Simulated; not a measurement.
OCH3 in its lowest state found on the top face of a (001) slab of Ti (P6_3/mmc (No. 194)), 4 planes, outer planes Ti (top) and Ti (bottom); 1 a cell of 29.91 Å², its atoms last:

```
Ti O C H
1.0
     5.87692    0.00000    0.00000
    -2.93846    5.08956    0.00000
     0.00000    0.00000   28.02750
Ti O C H
16 1 1 3
Direct
  0.33333 0.16667 0.30327
  0.33333 0.66667 0.30327
  0.83333 0.16667 0.30327
  0.83333 0.66667 0.30327
  0.16667 0.33333 0.38624
  0.16667 0.83333 0.38624
  0.66667 0.33333 0.38624
  0.66667 0.83333 0.38624
  0.33568 0.17235 0.47253
  0.33566 0.66341 0.47252
  0.83265 0.16642 0.47236
  0.82687 0.66357 0.47256
  0.16208 0.33105 0.55170
  0.16651 0.83320 0.54627
  0.66832 0.33102 0.55174
  0.66822 0.83735 0.55174
  0.49959 0.49971 0.59492
  0.49814 0.49910 0.64648
  0.29366 0.39509 0.65918
  0.60158 0.39867 0.65948
  0.59798 0.70302 0.65946
```

Computed with DFT PBE, scalar-relativistic, plane waves, PAW. Plane waves to 420 eV, a k mesh through Γ of 6×6×1 on the computed 21-atom cell and Gaussian smearing (0.10 eV); no spin polarisation. The cell repeats along c with a dipole correction in the vacuum.

The clean top face has a work function of 4.43 eV. Adsorption changes the slab's dipole along +c by Δp = +0.2448 e·Å a cell (+1.18 D an adsorbate).

Task: What change of work function does the Helmholtz equation give?

Result: A sheet of dipoles makes a step in an electron's potential energy of −e·Δp/(ε0·A), and e/ε0 = 180.95 eV·Å for Δp in e·Å: −180.95 × (0.2448)/29.91 = -1.48 eV. This is the change of φ(top) − φ(bottom). If the bottom face is unmoved, φ(top) becomes 2.95 eV.

Task: How does that compare with the calculation?

Result: φ(top) changes by -1.48 eV and φ(bottom) by 0.00 eV, so their difference changes by -1.48 eV. The bottom face hardly moves.

Task: What does the sign say about the electrons?

Result: The change of dipole points out of the surface, so the work function falls. The molecule's own dipole can set this sign. Δp also holds the adsorbate's own dipole and the moves of the surface atoms, so it isn't a charge transfer alone.

Spin polarisation was left out, and a magnetic state may lie lower.

Wall times, where recorded: PBE cell relaxation (2 atoms), 36 s on one thread; PBE relaxation (4 runs, 5 to 21 atoms), 81 s to 12 min each on 1 to 4 threads. They ran on various Arm Neoverse and Intel Xeon processors (where recorded). Launch command of the longest: `dft run input.yaml --threads 4 --pin off --max-ram 10240MiB --backend cpu --events-out ev --progress --plain --runs-dir out`. The times give a sense of scale, and aren't a controlled comparison. Some hosts were shared with other jobs. The program was a development build.
